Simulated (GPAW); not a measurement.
# GaP (P6_3mc) in GPAW: further runs, part 2 of 3

GPAW 26.7.0. Earlier steps stand in the parts before.

## (3) Born charges, BEEF-vdW

Input file run.py:

```python
import json
import numpy as np
from ase import Atoms
from ase.constraints import FixSymmetry
from ase.io import read, write
from ase.optimize import BFGS
from phonopy import Phonopy
from phonopy.structure.atoms import PhonopyAtoms
from gpaw import GPAW, PW
from gpaw.berryphase import polarization_phase

atoms = read('GaP.cif')

calc = GPAW(mode=PW(510),
            xc={'name': 'BEEF-vdW', 'backend': 'libvdwxc'},
            kpts={'size': (5, 5, 3), 'gamma': True},
            occupations={'name': 'fermi-dirac', 'width': 0.01},
            nbands=18,
            convergence={'density': 1e-06, 'eigenstates': 1e-09},
            mixer={'backend': 'pulay', 'beta': 0.25, 'nmaxold': 5, 'weight': 1.0},
            maxiter=75,
            txt='gpaw.txt')
atoms.calc = calc
atoms.set_constraint(FixSymmetry(atoms))
BFGS(atoms, trajectory='relax.traj', logfile='-').run(fmax=0.005, steps=40)
atoms.set_constraint()
energy = atoms.get_potential_energy()
forces = atoms.get_forces()
calc.write('gs.gpw')
write('result.traj', atoms)
print('Cell:', atoms.cell.cellpar().round(4))
print(atoms.get_scaled_positions().round(5))

n = len(atoms)
unit = PhonopyAtoms(symbols=atoms.get_chemical_symbols(), cell=atoms.cell[:], scaled_positions=atoms.get_scaled_positions())
ph = Phonopy(unit, supercell_matrix=np.eye(3, dtype=int), primitive_matrix=np.eye(3), symprec=1e-4)
ph.generate_displacements(distance=0.02, is_plusminus=True)
forces, phases = [], []
for i, move in enumerate(ph.dataset['first_atoms']):
    b = atoms.copy()
    b.positions[move['number']] += move['displacement']
    c = GPAW(mode=PW(510),
             xc={'name': 'BEEF-vdW', 'backend': 'libvdwxc'},
             kpts={'size': (5, 5, 3), 'gamma': True},
             occupations={'name': 'fermi-dirac', 'width': 0.01},
             nbands=18,
             convergence={'density': 1e-06, 'eigenstates': 1e-09},
             mixer={'backend': 'pulay', 'beta': 0.25, 'nmaxold': 5, 'weight': 1.0},
             maxiter=75,
             symmetry='off',
             txt=f'disp-{i:02d}.txt')
    b.calc = c
    f = b.get_forces()
    forces.append(f - f.mean(axis=0))
    c.write('disp.gpw', 'all')
    phases.append(polarization_phase(gpw_wfs='disp.gpw')['phase_c'])
    print(move['number'], np.round(move['displacement'], 4), 'phases', phases[-1].round(5), flush=True)

# each pair of opposite moves, with its images under the space group
ops, cell, spos = ph.symmetry.symmetry_operations, atoms.cell[:].T, atoms.get_scaled_positions()
moves, dipoles = [[] for a in atoms], [[] for a in atoms]
for move, up, down in zip(ph.dataset['first_atoms'][::2], phases[::2], phases[1::2]):
    dphi = (up - down + np.pi) % (2 * np.pi) - np.pi
    dp = dphi @ atoms.cell[:] / (2 * np.pi)  # e A
    for w, t in zip(ops['rotations'], ops['translations']):
        x = w @ spos[move['number']] + t - spos
        b = np.linalg.norm(x - x.round(), axis=1).argmin()
        R = cell @ w @ np.linalg.inv(cell)
        moves[b].append(R @ move['displacement'] * 2)
        dipoles[b].append(R @ dp)
Z = np.array([np.linalg.lstsq(np.array(u), np.array(p), rcond=None)[0].T for u, p in zip(moves, dipoles)])  # Z[a, i, j] = dp_i / du_j
ph.forces = forces
ph.produce_force_constants()
ph.symmetrize_force_constants()
H = ph.force_constants.transpose(0, 2, 1, 3).reshape((3 * n, 3 * n))
rule = Z.sum(axis=0)
print('Sum of the charges:')
print(rule.round(4))
Z -= rule / n
for a in atoms:
    print(a.symbol)
    print(Z[a.index].round(3))
w = np.repeat(atoms.get_masses()**-0.5, 3)
omega2, modes = np.linalg.eigh(H * w * w[:, None])
nu = np.sign(omega2) * abs(omega2)**0.5 * 521.4709  # cm^-1
dipoles = np.einsum('aij,ajm->mi', Z, (modes * w[:, None]).reshape((n, 3, -1)))  # e / amu^0.5
optical = np.argsort(abs(omega2))[3:]
eps_ion = sum(np.outer(dipoles[m], dipoles[m]) / omega2[m] for m in optical) * 4 * np.pi * 14.399645 / atoms.get_volume()
for m in range(3 * n):
    print(f'{nu[m]:9.2f} cm^-1  IR {(dipoles[m]**2).sum():8.4f} e^2/amu')
print('Lattice part of the dielectric tensor:')
print(eps_ion.round(3))
json.dump({'Z': Z.tolist(), 'rule': rule.tolist(), 'nu': nu.tolist(), 'ir': (dipoles**2).sum(1).tolist(), 'eps_ion': eps_ion.tolist()},
          open('born.json', 'w'))
```

Input file GaP.cif:

```cif
data_GaP
_cell_length_a 3.84171888
_cell_length_b 3.84171888
_cell_length_c 6.33293273
_cell_angle_alpha 90.00000000
_cell_angle_beta 90.00000000
_cell_angle_gamma 120.00000000
_space_group_name_H-M_alt 'P1'
_space_group_name_Hall 'P 1'
_space_group_IT_number 1
loop_
_space_group_symop_operation_xyz
'x,y,z'
loop_
_atom_site_label
_atom_site_type_symbol
_atom_site_symmetry_multiplicity
_atom_site_Wyckoff_symbol
_atom_site_fract_x
_atom_site_fract_y
_atom_site_fract_z
_atom_site_occupancy
Ga1 Ga 1 a 0.3333333333 0.6666666667 0.0000544900 1
Ga2 Ga 1 a 0.6666666667 0.3333333333 0.5000544900 1
P1 P 1 a 0.3333333333 0.6666666667 0.3739455100 1
P2 P 1 a 0.6666666667 0.3333333333 0.8739455100 1
```

Potentials or basis: GPAW PAW data sets (gpaw-data 1.2.1), pw.

The run is started by

```
OMP_NUM_THREADS=1 python run.py
```

gpaw.txt:

```text
__  _  _
 | _ |_)|_||  |
 |__||  | ||/\| - 26.7.0

Input parameters:
  mode=PW(ecut=510.0),
  convergence={'density': 1e-06, 'eigenstates': 1e-09},
  kpts=MonkhorstPack(size=(5, 5, 3), gamma=True),
  maxiter=75,
  mixer=Pulay(name='pulay', nmaxold=5, beta=0.25, weight=1.0, sigma=0.015, g_ss=None),
  nbands=18,
  occupations=Occupations(name='fermi-dirac', width=0.01),
  xc=XC(name='BEEF-vdW', backend='libvdwxc')

Diagonalizing LCAO Hamiltonian
Converting LCAO to pw mode

            P

            Ga
        P

        Ga

Atoms  # Å, Bohr magnetons
|   | symbol |         x |        y |        z |    initial magnetic moments |
|---|--------|-----------|----------|----------|-----------------------------|
| 0 |     Ga | -0.000000 | 2.218017 | 0.000345 | ( 0.0000,  0.0000,  0.0000) |
| 1 |     Ga |  1.920859 | 1.109009 | 3.166811 | ( 0.0000,  0.0000,  0.0000) |
| 2 |      P | -0.000000 | 2.218017 | 2.368172 | ( 0.0000,  0.0000,  0.0000) |
| 3 |      P |  1.920859 | 1.109009 | 5.534638 | ( 0.0000,  0.0000,  0.0000) |

Unit cell  # Å
| periodic |         x |        y |        z |  lengths |     angles |
|----------|-----------|----------|----------|----------|------------|
|      yes |  3.841719 | 0.000000 | 0.000000 | 3.841719 |  90.000000 |
|      yes | -1.920859 | 3.327026 | 0.000000 | 3.841719 |  90.000000 |
|      yes |  0.000000 | 0.000000 | 6.332933 | 6.332933 | 120.000000 |

Number of symmetries: 6
Symmetry operations  # r_c * U_cc + t_c -> r_c
|   | kind |            matrix            |
|---|------|------------------------------|
| 0 |  σ   |  1, 1, 0,  0,-1, 0,  0, 0, 1 |
| 1 |  E   |  1, 0, 0,  0, 1, 0,  0, 0, 1 |
| 2 |  C3  |  0, 1, 0, -1,-1, 0,  0, 0, 1 |
| 3 |  σ   |  0,-1, 0, -1, 0, 0,  0, 0, 1 |
| 4 |  σ   | -1, 0, 0,  1, 1, 0,  0, 0, 1 |
| 5 |  C3  | -1,-1, 0,  1, 0, 0,  0, 0, 1 |

BZ-sampling:
  Number of BZ points: 75
  Number of IBZ points: 12

  Monkhorst-Pack size: [5, 5, 3]
  Monkhorst-Pack shift: [0, 0, 0]

K-points  # in reciprocal-cell coordinates
|     |                                coordinates |     weight |
|-----|--------------------------------------------|------------|
|   0 | (  0.00000000,   0.00000000,   0.00000000) | 0.01333333 |
|   1 | (  0.00000000,   0.00000000,   0.33333333) | 0.02666667 |
|   2 | (  0.20000000,   0.00000000,  -0.33333333) | 0.08000000 |
|   3 | (  0.20000000,   0.00000000,   0.00000000) | 0.08000000 |
|   4 | (  0.20000000,   0.00000000,   0.33333333) | 0.08000000 |
|   5 | (  0.40000000,  -0.20000000,   0.00000000) | 0.08000000 |
|   6 | (  0.40000000,  -0.20000000,   0.33333333) | 0.16000000 |
|   7 | (  0.40000000,   0.00000000,  -0.33333333) | 0.08000000 |
|   8 | (  0.40000000,   0.00000000,   0.00000000) | 0.08000000 |
|   9 | (  0.40000000,   0.00000000,   0.33333333) | 0.08000000 |
| ... |                                            |            |
|  11 | (  0.40000000,   0.40000000,   0.33333333) | 0.16000000 |

Plane wave coefficients: 2130
Cutoff: 510.0 eV

Spin-components: 1 (collinear spins)
Bands:           18
Projectors:      20
Spin-degeneracy: 2
Datatype:        complex128

Parallelization:
  kpt:    1
  domain: 1
  band:   1

Density:
  Valence electrons: 16.0
  Components: 1
  Grid points: [21 21 35]
  Charge: 0.0  # |e|

Potential:
  Grid points: [21 21 35]

species:
  Ga:
    name:    Gallium
    Z:       31.0
    valence: 3
    core:    28
    charge:  0.0  # [|e|]
    compensation charges:
      type: gauss
      rc: 0.37  # [Å]
      lmax: 2
    cutoffs:
      filter: 2.06  # [Å]
      core: 4.17  # [Å]
    projectors
    | kind |    occ | energy [eV] | rcut [Å] |
    |------|--------|-------------|----------|
    |   4s |  2.000 |      -8.945 |    1.164 |
    |   4p |  1.000 |      -2.580 |    1.164 |
    |    s |        |      18.266 |    1.164 |
    |    p |        |      24.631 |    1.164 |
    |    d |        |       0.000 |    1.164 |

    Using partial waves for Ga as LCAO basis

  P:
    name:    Phosphorus
    Z:       15.0
    valence: 5
    core:    10
    charge:  0.0  # [|e|]
    compensation charges:
      type: gauss
      rc: 0.30  # [Å]
      lmax: 2
    cutoffs:
      filter: 1.69  # [Å]
      core: 1.81  # [Å]
    projectors
    | kind |    occ | energy [eV] | rcut [Å] |
    |------|--------|-------------|----------|
    |   3s |  2.000 |     -13.968 |    0.953 |
    |   3p |  3.000 |      -5.506 |    0.953 |
    |    s |        |      13.244 |    0.953 |
    |    p |        |      21.705 |    0.953 |
    |    d |        |       0.000 |    0.953 |

    Using partial waves for P as LCAO basis

Reference energy: -124375.170375  # eV

eigensolver:
  PPCG
  Converge bands: occupied
  niter=2

density mixing:
  Pulay-Mixer
  Linear mixing parameters: 0.25
  Old densities: 5
  No metric

occupation numbers:
  Fermi-Dirac:
    width: 0.0100  # eV

poisson solver:
  ecut: 4080.0  # eV

xc functional:
  name: vdW-BEEF with libvdwxc
  Mode: serial
  Semilocal: BEEVDW with 2 nearest neighbor stencil
  Corresponding non-local functional: vdW-DF2
  Local blocksize: 42 x 42 x 70
  PAW datasets: PBE

convergence criteria:
- Maximum integral of absolute [dens]ity change: 1e-06 electrons / valence electron
- Maximum integral of absolute [eigenst]ate change: 1e-09 eV^2 / valence electron
- Maximum [total energy] change in last 3 cyles: 0.0005 eV / valence electron
maximum number of iterations: 75

SCF iterations
|iter     | |      energy | eigst |  dens |
|---------|-|-------------|-------|-------|
|iter:   1| | -234.716421 | -0.29 |       |
|iter:   2| | -234.369482 | -1.99 | -0.80 |
|iter:   3| | -234.254434 | -1.98 | -0.99 |
|iter:   4| | -234.255968 | -3.17 | -1.42 |
|iter:   5| | -234.256480c| -4.70 | -2.19 |
|iter:   6| | -234.256333c| -4.87 | -2.49 |
|iter:   7| | -234.256337c| -6.78 | -3.54 |
|iter:   8| | -234.256340c| -7.01 | -3.72 |
|iter:   9| | -234.256341c| -7.99 | -4.19 |
|iter:  10| | -234.256341c| -8.77 | -4.53 |
|iter:  11| | -234.256341c| -8.87 | -4.79 |
|iter:  12| | -234.256341c| -9.35c| -5.36 |
|iter:  13| | -234.256341c|-10.30c| -5.51 |
|iter:  14| | -234.256341c| -9.96c| -6.16c|

Converged in 14 steps
Energy contributions relative to reference atoms: (reference = -124375.170375)

Energy contributions:
  Kinetic:          55.213068
  Coulomb:         -48.171936
  Zero:              0.022642
  External:          0.000000
  Xc:             -241.320115
  Entropy:          -0.000000
  Spinorbit:         0.000000
  ----------------------------
  Free energy:    -234.256341
  Extrapolated:   -234.256341
[... 26 lines left out ...]
Gap: 1.547 eV
Transition (v -> c):
  (s=0, k=0, n=7, [0.00, 0.00, 0.00]) -> (s=0, k=0, n=8, [0.00, 0.00, 0.00])
No difference between direct/indirect transitions

Forces  # eV/Ang
|        x |        y |        z |
|----------|----------|----------|
|  0.00000 | -0.00000 |  0.02811 |  # Ga   0
|  0.00000 |  0.00000 |  0.02812 |  # Ga   1
| -0.00000 | -0.00000 | -0.02825 |  # P    2
| -0.00000 |  0.00000 | -0.02825 |  # P    3

            P

            Ga
        P

        Ga
[... 16 lines left out ...]
convergence criteria:
- Maximum integral of absolute [dens]ity change: 1e-06 electrons / valence electron
- Maximum integral of absolute [eigenst]ate change: 1e-09 eV^2 / valence electron
- Maximum [total energy] change in last 3 cyles: 0.0005 eV / valence electron
maximum number of iterations: 75

SCF iterations
|iter     | |      energy | eigst |  dens |
|---------|-|-------------|-------|-------|
|iter:   1| | -234.256380c| -6.00 |       |
|iter:   2| | -234.256380c| -7.90 | -3.87 |
|iter:   3| | -234.256379c| -7.57 | -4.06 |
|iter:   4| | -234.256379c| -9.36c| -4.71 |
|iter:   5| | -234.256379c| -9.14c| -5.11 |
|iter:   6| | -234.256379c| -9.60c| -5.55 |
|iter:   7| | -234.256379c|-10.75c| -6.41c|

Converged in 7 steps
Energy contributions relative to reference atoms: (reference = -124375.170375)

Energy contributions:
  Kinetic:          55.209992
  Coulomb:         -48.169292
  Zero:              0.022627
  External:          0.000000
  Xc:             -241.319706
  Entropy:          -0.000000
  Spinorbit:         0.000000
  ----------------------------
  Free energy:    -234.256379
  Extrapolated:   -234.256379
[... 26 lines left out ...]
Gap: 1.548 eV
Transition (v -> c):
  (s=0, k=0, n=7, [0.00, 0.00, 0.00]) -> (s=0, k=0, n=8, [0.00, 0.00, 0.00])
No difference between direct/indirect transitions

Forces  # eV/Ang
|        x |       y |        z |
|----------|---------|----------|
| -0.00000 | 0.00000 |  0.01916 |  # Ga   0
| -0.00000 | 0.00000 |  0.01916 |  # Ga   1
| -0.00000 | 0.00000 | -0.01925 |  # P    2
| -0.00000 | 0.00000 | -0.01925 |  # P    3

            P

            Ga
        P

        Ga
[... 16 lines left out ...]
convergence criteria:
- Maximum integral of absolute [dens]ity change: 1e-06 electrons / valence electron
- Maximum integral of absolute [eigenst]ate change: 1e-09 eV^2 / valence electron
- Maximum [total energy] change in last 3 cyles: 0.0005 eV / valence electron
maximum number of iterations: 75

SCF iterations
|iter     | |      energy | eigst |  dens |
|---------|-|-------------|-------|-------|
|iter:   1| | -234.256417c| -5.34 |       |
|iter:   2| | -234.256415c| -7.24 | -3.53 |
|iter:   3| | -234.256413c| -6.91 | -3.73 |
|iter:   4| | -234.256413c| -8.70 | -4.37 |
|iter:   5| | -234.256413c| -9.47c| -4.78 |
|iter:   6| | -234.256413c| -9.20c| -5.22 |
|iter:   7| | -234.256413c|-10.36c| -6.13c|

Converged in 7 steps
Energy contributions relative to reference atoms: (reference = -124375.170375)

Energy contributions:
  Kinetic:          55.203782
  Coulomb:         -48.163967
  Zero:              0.022626
  External:          0.000000
  Xc:             -241.318854
  Entropy:          -0.000000
  Spinorbit:         0.000000
  ----------------------------
  Free energy:    -234.256413
  Extrapolated:   -234.256413
[... 26 lines left out ...]
Gap: 1.549 eV
Transition (v -> c):
  (s=0, k=0, n=7, [0.00, 0.00, 0.00]) -> (s=0, k=0, n=8, [0.00, 0.00, 0.00])
No difference between direct/indirect transitions

Forces  # eV/Ang
|        x |        y |        z |
|----------|----------|----------|
| -0.00000 | -0.00000 | -0.00010 |  # Ga   0
|  0.00000 |  0.00000 | -0.00009 |  # Ga   1
|  0.00000 |  0.00000 |  0.00002 |  # P    2
|  0.00000 |  0.00000 |  0.00002 |  # P    3

# Writing to gs.gpw (mode='')
```

Wall time 4.4 min (1 thread of AMD EPYC 7B13 (Zen 3), shared host); peak memory 0.48 GiB.

What came out:

* Free energy: -234.2564 eV
* Band gap on the k mesh: 1.55 eV, direct
* Born charges (mean of the diagonal): Ga +2.24; P -2.24 e
* Highest phonon frequency at Γ, LO-TO splitting left out: 386 cm⁻¹

Final structure:
```
CELL_PARAMETERS angstrom
3.84172 0.00000 0.00000
-1.92086 3.32703 0.00000
0.00000 0.00000 6.33293
ATOMIC_POSITIONS crystal
Ga 0.33333 0.66667 0.00025
Ga 0.66667 0.33333 0.50025
P 0.33333 0.66667 0.37375
P 0.66667 0.33333 0.87375
```

Phonon frequencies in cm⁻¹ (negative: imaginary):
```tsv
q point	frequencies
(0.000, 0.000, 0.000)	0 0 0 68 68 241 370 370 377 379 379 386
```

Born effective charge tensors (e):
atom 1, Ga
```
2.19 0.00 0.00
0.00 2.19 0.00
0.00 0.00 2.35
```
atom 2, Ga
```
2.19 0.00 0.00
0.00 2.19 0.00
0.00 0.00 2.35
```
atom 3, P
```
-2.19  0.00  0.00
 0.00 -2.19  0.00
 0.00  0.00 -2.35
```
atom 4, P
```
-2.19  0.00  0.00
 0.00 -2.19  0.00
 0.00  0.00 -2.35
```

Caveat: the k mesh is coarse; the LO-TO splitting is left out; an odd mesh through Γ misses points on the zone boundary, where band edges often lie.

[end of part 2 of 3]
